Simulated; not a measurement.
GdCo3B2

Level of theory: DFT, r²SCAN, scalar-relativistic, collinear spin; plane waves to 500 eV with PAW datasets, 8×8×10 k-mesh, Gaussian smearing of 0.05 eV; PAW files: the program's generated set soft_2.

```
CELL_PARAMETERS angstrom
5.06915 0.00000 0.00000
-2.53457 4.37891 0.00000
0.00000 0.00000 2.93297
ATOMIC_POSITIONS crystal
Gd 0.00000 0.00000 0.00000
Co 0.50000 0.00000 0.50000
Co 0.50000 0.50000 0.50000
Co 0.00000 0.50000 0.50000
B 0.33310 0.66620 0.00000
B 0.66690 0.33380 0.00000
```

The chain of runs began from a cell as deposited in COD, expanded in volume.

Magnetic state: ferrimagnetic, site spin moments Gd 7.08; Co 0.56, -0.62 μB.

The cell above was scaled in volume, and shape and atoms were relaxed at each volume within its symmetry. Energies are counted from the cell above.

```tsv
V (Å³/atom)	ΔE (meV/atom)	P (GPa)	largest moment (μB)
10.42	11.9	9.1	7.05
10.63	2.9	4.3	7.07
10.85	0.0	0.0	7.08
11.07	2.7	-3.8	7.09
11.28	10.2	-7.3	7.10
11.61	29.6	-11.7	7.12
```

(1) What do the points give for the equilibrium volume, the bulk modulus and its pressure derivative (third-order Birch–Murnaghan)?

Answer:

(1) V0 = 10.85 Å³/atom, B0 = 203 GPa, B0′ = 4.8.

B0·V0 = 203.2 GPa × 10.85 Å³ = 13.76 eV/atom sets the scale: near the minimum ΔE ≈ ½ B0 V0 x², with x = V/V0 − 1, and a pressure of 2.0 GPa squeezes the volume by about 1 %. At the ends of the curve: x = −4.0 % predicts 11.0 meV/atom and the run gives 11.9; x = +7.0 % predicts 33.7 meV/atom and the run gives 29.6. The lopsidedness is anharmonic: atoms resist being pushed together more than being pulled apart.

Without a U the 4f levels of Gd lie too near the Fermi level, so their share of the states there, and what hangs on it, is overstated. Scalar-relativistic only: spin–orbit splittings of the heavy atoms' levels are missing. The run wasn't fully tested for a lower electronic state. Site moments are of spin, integrated over atomic spheres. The run is a metal.

Run times: 6 of the runs behind this (inputs of 6 atoms) took 40 to 86 s of wall time each (median 64 s), on 4 threads of AMD EPYC 9B45 (Zen 5). Launch command: `dft run input.yaml --threads 4 --pin off --max-ram 8192MiB --backend cpu --events-out ev --progress --plain --runs-dir out`. The hosts were shared with other jobs. The program was a development build.
